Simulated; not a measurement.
**Calculated gradients around a point defect for TiO2 with carbon replacing Ti**

Defect: carbon replacing Ti, neutral cell, 36 atoms; a supercell of TiO2 (rutile type, P4_2/mnm) built from a structure deposited in the COD, with all atoms left at the host's positions.

```cif
data_Ti11CO24
_symmetry_space_group_name_H-M 'Pmmm'
_symmetry_Int_Tables_number 47
_cell_length_a 6.4944
_cell_length_b 6.4944
_cell_length_c 8.8722
_cell_angle_alpha 90.000
_cell_angle_beta 90.000
_cell_angle_gamma 90.000
loop_
_atom_site_label
_atom_site_type_symbol
_atom_site_symmetry_multiplicity
_atom_site_Wyckoff_symbol
_atom_site_fract_x
_atom_site_fract_y
_atom_site_fract_z
C C 1 a 0.0000 0.0000 0.0000
Ti2 Ti 2 q 0.0000 0.0000 0.3333
Ti4 Ti 1 f 0.5000 0.5000 0.0000
Ti5 Ti 2 t 0.5000 0.5000 0.3333
Ti7 Ti 2 s 0.5000 0.0000 0.1667
Ti8 Ti 1 d 0.5000 0.0000 0.5000
Ti10 Ti 2 r 0.0000 0.5000 0.1667
Ti11 Ti 1 g 0.0000 0.5000 0.5000
O13 O 2 i 0.3050 0.0000 0.0000
O14 O 4 w 0.3050 0.0000 0.3333
O16 O 2 k 0.8050 0.5000 0.0000
O17 O 4 x 0.8050 0.5000 0.3333
O19 O 4 v 0.5000 0.3050 0.1667
O20 O 2 p 0.5000 0.3050 0.5000
O22 O 4 u 0.0000 0.8050 0.1667
O23 O 2 n 0.0000 0.8050 0.5000
```

One atom of each set is listed.

The numbers come from a DFT calculation (PBE, plane waves and PAW, scalar-relativistic, 420 eV cutoff, Γ-centred 3×3×2 k-points, Fermi–Dirac smearing 0.01 eV).

C_Q = eQV_zz/h, which is 24.18 MHz for Q = 1 b and V_zz = 10²¹ V/m²; η = (V_xx − V_yy)/V_zz.

Moments used: Q(17O) = -25.58 mb; Q(47Ti) = 302.0 mb. A dash for C_Q marks nuclei without such a moment.

The last gradient column comes from a run on the pure host: its own cell of 6 atoms at the same lattice, PBE, 7×7×11 k-points, atoms as given. Small differences can come from the two k-meshes. Its pressure is 5 GPa.

Q: What gradients do the nuclei at and around the defect feel?

A: The run is not spin-polarised.

```tsv
site	atoms alike	distance (Å)	to the next image (Å)	V_zz (10²¹ V/m²)	η	C_Q (MHz)	V_zz (η) in the pure host
C	1	0.00	6.49	-0.72	0.43	–	Ti -2.27 (0.29)
O22	4	1.95	5.43	12.97	0.34	-8.02	2.37 (0.95)
O13	2	1.98	4.51	12.89	0.20	-7.97	2.37 (0.95)
Ti2	2	2.96	5.91	-2.74	0.19	-20.0	-2.27 (0.29)
O16	2	3.49	3.49	1.98	0.51	-1.22	2.37 (0.95)
O14	4	3.56	5.40	2.39	0.92	-1.48	2.37 (0.95)
Ti7	2	3.57	3.57	-1.95	0.17	-14.3	-2.27 (0.29)
Ti10	2	3.57	3.57	-2.20	0.31	-16.0	-2.27 (0.29)
O19	4	4.08	4.08	2.27	0.91	-1.40	2.37 (0.95)
O17	4	4.57	4.57	2.13	0.59	-1.32	2.37 (0.95)
Ti4	1	4.59	4.59	-2.23	0.33	-16.3	-2.27 (0.29)
O23	2	4.61	4.61	-2.69	0.61	1.66	2.37 (0.95)
Ti8	1	5.50	5.50	-2.29	0.29	-16.7	-2.27 (0.29)
O20	2	5.84	5.84	2.20	0.78	-1.36	2.37 (0.95)
```

The nearest sites are listed, then the nearest (where missing) and the farthest of each element: 14 of 16 sites, with |V_zz| up to 2.38 on the others.

Against the pure host, among the host's own atoms, the gradient tensor moves most on O22 at 1.95 Å, by 12.34 along its most changed direction (V_zz from 2.37 to 12.97, now along another axis); on O20, the farthest listed (5.84 Å), it moves by 0.35. On O22 and O23 the largest value lies along another axis than in the host, so the two V_zz can't be compared directly.

The impurity has 6 O at 1.95–1.98 Å, 2 Ti at 2.96 Å.

The defect repeats with the cell of 36 atoms, so it feels its images. O16, Ti7, Ti10, O19, O17, Ti4 and O23 and others lie about as near to a second image as to the first, so V_zz and η there (zeros too) aren't those beside a lone defect. At the host's positions C stands 1.95 Å from its nearest O, well beyond a usual C–O bond, so it would move far on relaxing. The gap on the mesh is only 0.12 eV, so the electronic state itself may be unsound. With a gap of 0.1 eV on this mesh, small gradients can still move by 0.1 × 10²¹ V/m² or more as the k-mesh gets denser. The neighbours have not yet relaxed around the defect (largest force 1.8 eV/Å), and relaxing can change the values around it severalfold. Where η is near 1 the sign of V_zz means little.

Timing: of two timed runs behind this (inputs of 6 to 36 atoms), the shorter needed 8.5 s of wall time and the longer 60 s, on one thread of Arm Neoverse V2. Launch command: `dft run input.yaml --threads 1 --pin off --max-ram 3072MiB --backend cpu --events-out ev --progress --plain --runs-dir out`. The machines were shared with other jobs. The program was a development build.
